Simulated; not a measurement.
# TaRu under changes of volume

One of the cells (15.794 Å³/atom); the others are scaled copies at fixed shape and fractional positions:

```
Ta Ru
1.0
     3.05300    0.00000    0.00000
     0.00000    3.05300    0.00000
     0.00000    0.00000    3.38900
Ta Ru
1 1
Direct
  0.50000 0.50000 0.50000
  0.00000 0.00000 0.00000
```

| Item | Value |
| --- | --- |
| Program | unnamed code |
| Functional | HSE06 |
| Potentials or basis | built-in PAW |
| Cutoff | 420 eV (not typed: the program's choice for these potentials) |
| k mesh | 6 × 6 × 6 |
| Occupations | fermi-dirac, width 0.05 eV |
| Spin | no spin polarisation |

```csv
volume (Å³/atom),energy over the lowest point (meV/atom),pressure (GPa)
14.846,31.25,14.8
15.162,9.21,7.9
15.478,0.00,1.8
15.794,2.26,-3.8
16.110,14.81,-8.7
16.426,?,?
16.742,66.45,-17.1
```

What does the run at 16.426 Å³/atom give?

Energy over the lowest point 36.51 meV/atom; pressure -13.2 GPa.

Worked out: A Birch-Murnaghan fit of order 3 (a polynomial in V^(-2/3)) to the other rows has its minimum at 15.57 Å³/atom with B0 = V·E''(V) = 277 GPa and B' = 4.5 at fixed shape and positions, which overstates the stiffness. It gives 36.52 meV/atom at 16.426 Å³/atom, against the run's 36.51, and -dE/dV = -13.2 GPa, against -13.2.

Energies are extrapolated to zero smearing.

Caveats: the PAW data sets come from PBE, with cores solved anew for the run's functional, which leaves a small shift of forces and pressure; the thresholds are loose for stress.

Run times: 7 timed runs behind this (HSE06 single point; inputs of 2 atoms) took 28 to 41 s of wall time each (median 35 s), on one NVIDIA H100 GPU, with 2 threads of AMD EPYC 7R13 (Zen 3). The hosts were shared, so the times are rough. The program was a development build.
